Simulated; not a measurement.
Start of a relaxation, 1 H2S a cell, tilted, over a top Pd site (Pd, Fm-3m (No. 225), (1 1 1) face):

```xyz
15
Lattice="5.5002 0.0000 0.0000 -2.7501 4.7633 0.0000 0.0000 0.0000 23.7643" Properties=species:S:1:pos:R:3 pbc="T T T"
Pd    1.3750    0.7939    8.0000
Pd    0.0000    3.1755    8.0000
Pd    4.1251    0.7939    8.0000
Pd    2.7501    3.1755    8.0000
Pd    2.7501    1.5878   10.2842
Pd    1.3750    3.9694   10.2842
Pd    0.0000    1.5878   10.2842
Pd   -1.3750    3.9694   10.2842
Pd   -1.3750    2.3817   12.5681
Pd    0.0000    0.0000   12.5681
Pd    1.3750    2.3817   12.5681
Pd    2.7501    0.0000   12.5681
S     2.7501    0.0000   15.8081
H     3.8759    0.7955   16.0917
H     2.7875   -0.5981   17.0815
```

Theory: DFT PBE+D3(BJ), scalar-relativistic, plane waves, PAW. Settings: cutoff 420 eV, Γ-centred mesh 4×4×1 on the computed 15-atom cell, Gaussian smearing of 0.10 eV; no spin polarisation. A dipole correction removes the field between periodic images along c.

Atoms 1, 2, 3, 4 (counted from 1) are held. The cell is fixed. Force threshold 0.04 eV/Å.

```csv
step,E − E_final (eV),largest force (eV/Å)
1,0.875,0.967
2,0.771,0.450
3,0.690,0.232
4,0.595,0.364
5,0.482,0.435
6,0.366,0.427
7,0.255,0.404
8,0.192,0.302
9,0.140,0.173
10,0.118,0.082
11,0.107,0.101
12,0.102,0.120
13,0.094,0.148
14,0.088,0.153
15,0.080,0.104
16,0.067,0.049
17,0.047,0.172
18,0.035,0.173
19,0.018,0.223
20,0.020,0.284
21,0.014,0.020
22,0.013,0.047
23,0.009,0.091
24,0.004,0.147
25,0.001,0.073
26,0.000,0.013
```

Q: What is the final structure?

A:
```xyz
15
Lattice="5.5002 0.0000 0.0000 -2.7501 4.7633 0.0000 0.0000 0.0000 23.7643" Properties=species:S:1:pos:R:3 pbc="T T T"
Pd    1.3750    0.7939    8.0000
Pd    0.0000    3.1755    8.0000
Pd    4.1251    0.7939    8.0000
Pd    2.7501    3.1755    8.0000
Pd    2.7357    1.5943   10.2962
Pd    1.3652    3.9776   10.2844
Pd   -0.0114    1.5969   10.2667
Pd   -1.3849    3.9831   10.2974
Pd   -1.4026    2.4030   12.5490
Pd   -0.0037    0.0286   12.5798
Pd    1.3538    2.3802   12.5821
Pd    2.7235    0.0210   12.6196
S     3.5014   -0.4194   14.7479
H     4.8467   -0.0265   14.3757
H     3.8448   -1.7793   14.3715
```

The end is the local minimum or symmetric point that this start leads to. The slab is only 4.5 Å thick, so the energy isn't converged with thickness.

Cost: 1 run of about 24 core-minutes, on Intel Xeon 6975P-C (Granite Rapids) (shared hosts).